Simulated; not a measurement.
**Two states of VF2**

```xyz
6
Lattice="4.8241 0.0000 0.0000 0.0000 4.8241 0.0000 0.0000 0.0000 3.2492" Properties=species:S:1:pos:R:3 pbc="T T T"
F     1.4714    1.4714    0.0000
F     0.9407    3.8834    1.6246
F     3.3528    3.3528    0.0000
F     3.8834    0.9407    1.6246
V     0.0000    0.0000    0.0000
V     2.4121    2.4121    1.6246
```

The numbers come from plane-wave PAW DFT: r2SCAN, with U_eff = 1.34 eV on V d (all-electron-ortho-atomic projectors), 500 eV, 5×5×7 Γ-centred k points, fermi-dirac occupations (width 0.0102 eV). Nothing was relaxed.

State A: V5 up, V6 up (collinear spin). State B: V5 up, V6 down (collinear spin).

Task: Which state is lower, and how do they differ?

Result: They are level within 1 meV an atom.

| state | free energy (meV/atom) | largest moment in a small sphere (μB) | net moment (μB/cell) | gap on mesh (eV) | pressure (GPa) | largest force (eV/Å) |
| --- | --- | --- | --- | --- | --- | --- |
| A | 0.0 | 2.29 | 6.00 | 2.07 | -0.4 | 0.05 |
| B | 0.8 | 2.28 | 0.00 | 2.86 | -0.4 | 0.06 |

Origin: a database entry at a rescaled volume. Caveats: an odd or shifted mesh can miss the band edges, so this level's true gap may be smaller.

Cost: of two timed runs behind this (inputs of 6 atoms), the shorter took 59 s of wall time and the longer 61 s, on one thread (processor not recorded). The program was a development build.
